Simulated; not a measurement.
Structure from Materials Project entry mp-1062 (possibly hypothetical), not relaxed further. The listed cell was then made from it by scaling, straining or moving an atom.

An input for CeMg: DFT, r2SCAN, all-electron LAPW, scalar-relativistic.

```yaml
crystal:
  lattice:
    - [3.9016630556, 0.0, 0.0]
    - [0.0, 3.9016630556, 0.0]
    - [0.0, 0.0, 3.9016630556]
  atoms:
    - { symbol: Ce, position: [0.5, 0.5, 0.5] }
    - { symbol: Mg, position: [0.0, 0.0, 0.0] }
kpoints:
  mp_grid: { grid: [10, 10, 10] }
scf:
  occupations: { method: fermi_dirac, width: 0.03 }
hamiltonian:
  xc: r2scan
  pseudopotentials: { kind: all_electron, lapw: { basis_error: 0.00025 } }
output:
  forces: true
  stress: true
  eigenvalues: true
```

The results part of the log:

```
SCF 1 converged in 12 iterations: F = -246582.244257 eV  dr2 = 4.41e-8
SCF converged after 12 iterations
Free energy (F): -246582.244257 eV
Harris-Foulkes:  -246582.244257 eV  (|F-HF|=6.17e-9)
Internal energy: -246582.241342 eV  (E = F + TS)
E sigma→0 (E₀):  -246582.242799 eV
Entropy (-TS):   -0.002915 eV (-1.457 meV/atom)
Fermi energy:    10.578149 eV
--- Per-component energies (eV) ---
  E_band       = -2538.628580
  E_kinetic    = 263578.309993
  E_xc         = -6196.004402
  E_electrostatic = -503964.546932  (all electrons and nuclei)
  E_smearing   = -0.002915  (= −TS)
  E_closure    = 0.000000  (closes the sum)
  Σ components = -246582.244257   (vs F -246582.244257, Δ=0.00e0)
  Basis errors (estimates in eV, not in F): energy 1.2e-4 per atom: plane waves 1.1e-4 (5.9e-5 summed), levels above the bands 3.5e-55, relativity 2.9e-7, radial functions 1.3e-5, core shells 6.6e-8; eigenvalues (radial functions only) 5.0e-7; not estimated: angular momenta, meshes, grids; target (lapw.basis_error) 2.5e-4; muffin-tin radii Mg 1.511 Å, Ce 1.868 Å
--- Forces (eV/Å), atoms counted from 1 ---
  atom   1  Ce     0.00000000     0.00000000     0.00000000
  atom   2  Mg     0.00000000     0.00000000     0.00000000
  max |Σ_I F_I| component: 7.56e-31 eV/Å
--- Stress (GPa, compression-positive) ---
       -2.285936      -0.000000       0.000000
       -0.000000      -2.285936      -0.000000
        0.000000      -0.000000      -2.285936
  P = ⅓ Tr σ = -2.2859 GPa (-22.859 kbar)
--- Band table (eV; the first three rows and the last of 56) ---
  k-point 0: bands = ["-199.4646", "-199.4646", "-199.4646", "-96.5098", "-96.5098", "-96.4879", "-96.4879", "-96.4879", "-67.7888", "-32.8996", "-32.8996", "-32.8996", "-25.6110", "-7.7229", "-7.7229", "-7.7229", "5.4071", "9.9862", "9.9862", "10.7432", "10.7432", "10.7432", "10.9936", "10.9936", "10.9936", "11.2857", "14.4458", "14.4458", "14.4458"]
  k-point 1: bands = ["-199.4646", "-199.4646", "-199.4646", "-96.5098", "-96.5098", "-96.4879", "-96.4879", "-96.4879", "-67.7888", "-32.8998", "-32.8996", "-32.8996", "-25.6078", "-7.7713", "-7.7186", "-7.7186", "5.5532", "10.0373", "10.0494", "10.7451", "10.7480", "10.7480", "10.9665", "10.9998", "10.9998", "11.2801", "13.9800", "13.9800", "14.4799"]
  k-point 2: bands = ["-199.4646", "-199.4646", "-199.4646", "-96.5098", "-96.5098", "-96.4879", "-96.4879", "-96.4879", "-67.7888", "-32.9002", "-32.8995", "-32.8995", "-25.5993", "-7.8950", "-7.7072", "-7.7072", "5.9672", "10.1081", "10.1771", "10.7522", "10.7611", "10.7611", "10.9026", "11.0199", "11.0199", "11.2656", "13.2274", "13.2274", "14.5709"]
  k-point 55: bands = ["-199.4646", "-199.4646", "-199.4646", "-96.5097", "-96.5097", "-96.4879", "-96.4879", "-96.4879", "-67.7887", "-32.9009", "-32.9009", "-32.9009", "-25.5131", "-8.0569", "-8.0569", "-8.0569", "8.8844", "8.8844", "8.8844", "10.5293", "10.8921", "10.8921", "10.8921", "11.0191", "11.0191", "11.0191", "13.2322", "15.6793", "15.6793"]
```

The run behind this (2 atoms in its input) needed 23 s of wall time on one thread (processor not recorded). The program was a development build.
